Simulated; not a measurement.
# Density of states of HgPd

```
Hg Pd
1.0
     3.02995    0.00000    0.00000
     0.00000    3.02995    0.00000
     0.00000    0.00000    3.69200
Hg Pd
1 1
Direct
  0.00000 0.00000 0.00000
  0.50000 0.50000 0.50000
```

The geometry is COD entry 1537801, unchecked; take it as a test cell.

Spin polarisation is left out, and whether a magnetic state lies lower isn't shown here.

Spin–orbit coupling is left out, though it moves levels of the heavy atoms by tenths of an eV or more.

The calculation used an electronic-structure code, DFT, PBE, all-electron LAPW, scalar-relativistic.

Numerical set-up: a Γ-centred 12×12×10 k mesh, Fermi–Dirac smearing of 0.05 eV, basis error target 0.5 meV/atom, no spin polarisation.

States per eV and cell, averaged over 0.6 eV, from -10.0 to 6.6 eV, with energies (bin centres) from the Fermi level; empty bins are left out. The partial columns, the largest 3 alone, are projections on Löwdin-orthogonalised atomic shells (those that the program's projection atoms carry: the occupied ones and, for some elements, an empty d or f shell; other empty shells have no column), summed over atoms of an element. Weights on diffuse s and p shells depend on that basis and aren't pure angular character.

| E (eV) | total | Hg 5d | Pd 4d | Hg 6s |
| --- | --- | --- | --- | --- |
| -9.8 | 0.02 | 0.00 | 0.00 | 0.02 |
| -9.2 | 0.18 | 0.02 | 0.00 | 0.15 |
| -8.6 | 1.72 | 1.23 | 0.10 | 0.37 |
| -8.0 | 5.70 | 4.97 | 0.34 | 0.33 |
| -7.4 | 5.81 | 5.28 | 0.33 | 0.16 |
| -6.8 | 3.77 | 3.38 | 0.16 | 0.20 |
| -6.2 | 0.92 | 0.51 | 0.10 | 0.29 |
| -5.6 | 0.52 | 0.12 | 0.14 | 0.23 |
| -5.0 | 0.64 | 0.14 | 0.25 | 0.20 |
| -4.4 | 0.78 | 0.16 | 0.41 | 0.16 |
| -3.8 | 1.30 | 0.09 | 1.04 | 0.05 |
| -3.2 | 3.93 | 0.19 | 3.47 | 0.04 |
| -2.6 | 3.78 | 0.20 | 3.36 | 0.06 |
| -2.0 | 4.47 | 0.19 | 4.07 | 0.09 |
| -1.4 | 2.12 | 0.09 | 1.78 | 0.11 |
| -0.8 | 0.60 | 0.02 | 0.31 | 0.09 |
| -0.2 | 0.50 | 0.01 | 0.16 | 0.08 |
| 0.4 | 0.75 | 0.01 | 0.19 | 0.08 |
| 1.0 | 0.67 | 0.01 | 0.12 | 0.10 |
| 1.6 | 0.58 | 0.01 | 0.07 | 0.09 |
| 2.2 | 0.49 | 0.00 | 0.04 | 0.04 |
| 2.8 | 0.57 | 0.00 | 0.04 | 0.07 |
| 3.4 | 0.59 | 0.00 | 0.04 | 0.07 |
| 4.0 | 0.64 | 0.00 | 0.03 | 0.07 |
| 4.6 | 0.62 | 0.00 | 0.02 | 0.05 |
| 5.2 | 0.62 | 0.00 | 0.01 | 0.03 |
| 5.8 | 0.63 | 0.00 | 0.01 | 0.02 |
| 6.4 | 0.65 | 0.00 | 0.01 | 0.01 |

Problem. Which of the resolved shells contributes most within 0.3 eV of the Fermi level?

Solution. Pd 4d, with 30 % of all states there; Hg 6s follows with 14 %.

Problem. Where is the centre of the filled Hg 5d states between -14 eV and the top of the filled states?

Solution. -7.21 eV from the Fermi level.

Time and hardware: the run behind this (2 atoms in its input) took 90 s of wall time on one thread (processor not recorded). The program was a development build.
